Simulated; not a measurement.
**Calculated quadrupolar parameters for MgZn4O5**

The cell is a Materials Project structure (computed, not necessarily an observed phase), atoms as given.

```cif
data_MgZn4O5
_symmetry_space_group_name_H-M 'P3m1'
_symmetry_Int_Tables_number 156
_cell_length_a 3.2498
_cell_length_b 3.2498
_cell_length_c 25.9212
_cell_angle_alpha 90.000
_cell_angle_beta 90.000
_cell_angle_gamma 120.000
loop_
_atom_site_label
_atom_site_type_symbol
_atom_site_symmetry_multiplicity
_atom_site_Wyckoff_symbol
_atom_site_fract_x
_atom_site_fract_y
_atom_site_fract_z
Mg1 Mg 1 b 0.3333 0.6667 0.2763
Mg2 Mg 1 b 0.3333 0.6667 0.0776
Zn3 Zn 1 a 0.0000 0.0000 0.9769
Zn4 Zn 1 a 0.0000 0.0000 0.7763
Zn5 Zn 1 a 0.0000 0.0000 0.5756
Zn6 Zn 1 a 0.0000 0.0000 0.3749
Zn7 Zn 1 a 0.0000 0.0000 0.1757
Zn8 Zn 1 b 0.3333 0.6667 0.8767
Zn9 Zn 1 b 0.3333 0.6667 0.6760
Zn10 Zn 1 b 0.3333 0.6667 0.4753
O11 O 1 a 0.0000 0.0000 0.9004
O12 O 1 a 0.0000 0.0000 0.6997
O13 O 1 a 0.0000 0.0000 0.4990
O14 O 1 a 0.0000 0.0000 0.2984
O15 O 1 a 0.0000 0.0000 0.0995
O16 O 1 b 0.3333 0.6667 0.8001
O17 O 1 b 0.3333 0.6667 0.5994
O18 O 1 b 0.3333 0.6667 0.3987
O19 O 1 b 0.3333 0.6667 0.2001
O20 O 1 b 0.3333 0.6667 0.0013
```

One atom of each set is listed.

Method: Kohn–Sham DFT, PBE, plane waves and PAW, scalar-relativistic, 420 eV cutoff, Γ-centred 8×8×1 k-points, Fermi–Dirac smearing 0.02 eV.

C_Q = eQV_zz/h, which is 24.18 MHz for Q = 1 b and V_zz = 10²¹ V/m²; η = (V_xx − V_yy)/V_zz. ν_Q = 3|C_Q|/[2I(2I − 1)].

²⁵Mg: I = 5/2, Q = 199.4 mb; ⁶⁷Zn: I = 5/2, Q = 122.0 mb; ¹⁷O: I = 5/2, Q = -25.58 mb. Quadrupole moments are those of Pyykkö's year-2017 table.

```
site  atoms                                          first shell  C_Q (MHz)     η  ν_Q (MHz)
 Mg1      1               4 O at 1.96–1.98 Å; also 1 O at 3.17 Å       2.68  0.00      0.403
 Mg2      1               4 O at 1.96–1.98 Å; also 1 O at 3.18 Å       2.78  0.00      0.417
 Zn3      1                    4 O at 1.98 Å; also 1 O at 3.18 Å       1.21  0.00      0.182
 Zn4      1               4 O at 1.97–1.99 Å; also 1 O at 3.22 Å       2.01  0.00      0.302
 Zn5      1               4 O at 1.97–1.99 Å; also 1 O at 3.22 Å       2.07  0.00      0.311
 Zn6      1                    4 O at 1.98 Å; also 1 O at 3.22 Å      0.651  0.00      0.098
 Zn7      1                    4 O at 1.98 Å; also 1 O at 3.18 Å     -0.396  0.00      0.059
 Zn8      1               4 O at 1.97–1.99 Å; also 1 O at 3.23 Å       2.14  0.00      0.321
 Zn9      1               4 O at 1.97–1.99 Å; also 1 O at 3.22 Å       2.07  0.00      0.311
Zn10      1               4 O at 1.97–1.99 Å; also 1 O at 3.22 Å       2.14  0.00      0.321
 O11      1             4 Zn at 1.97–1.98 Å; also 1 Zn at 3.22 Å      0.198  0.00      0.030
 O12      1             4 Zn at 1.97–1.99 Å; also 1 Zn at 3.22 Å      0.202  0.00      0.030
 O13      1             4 Zn at 1.97–1.99 Å; also 1 Zn at 3.22 Å      0.208  0.00      0.031
 O14      1  3 Mg at 1.96 Å, 1 Zn at 1.98 Å; also 1 Zn at 3.18 Å      -2.16  0.00      0.325
 O15      1  3 Mg at 1.96 Å, 1 Zn at 1.98 Å; also 1 Zn at 3.18 Å      -2.15  0.00      0.323
 O16      1             4 Zn at 1.97–1.99 Å; also 1 Zn at 3.22 Å      0.197  0.00      0.029
 O17      1             4 Zn at 1.97–1.99 Å; also 1 Zn at 3.22 Å      0.202  0.00      0.030
 O18      1             4 Zn at 1.98–1.99 Å; also 1 Mg at 3.17 Å      0.167  0.00      0.025
 O19      1  1 Mg at 1.98 Å, 3 Zn at 1.98 Å; also 1 Mg at 3.18 Å       2.23  0.00      0.335
 O20      1  1 Mg at 1.98 Å, 3 Zn at 1.98 Å; also 1 Zn at 3.23 Å       2.26  0.00      0.339
```

An axis of threefold or higher order runs through Mg1, Mg2, Zn3, Zn4, Zn5 and Zn6 and others, so V_zz lies along it and η is zero.

At this cell the PBE pressure is 5 GPa, so with PBE the cell would grow if it were relaxed. The entry's cell may itself be off.

The run took 50 s of wall time (50 s of CPU time) and 0.57 GiB at its peak, on 1 thread of Arm Neoverse V1 (aarch64; 8 cores open to the job, memory cap 2.5 GiB, no GPU), a shared host with a load of 0.5 a core.
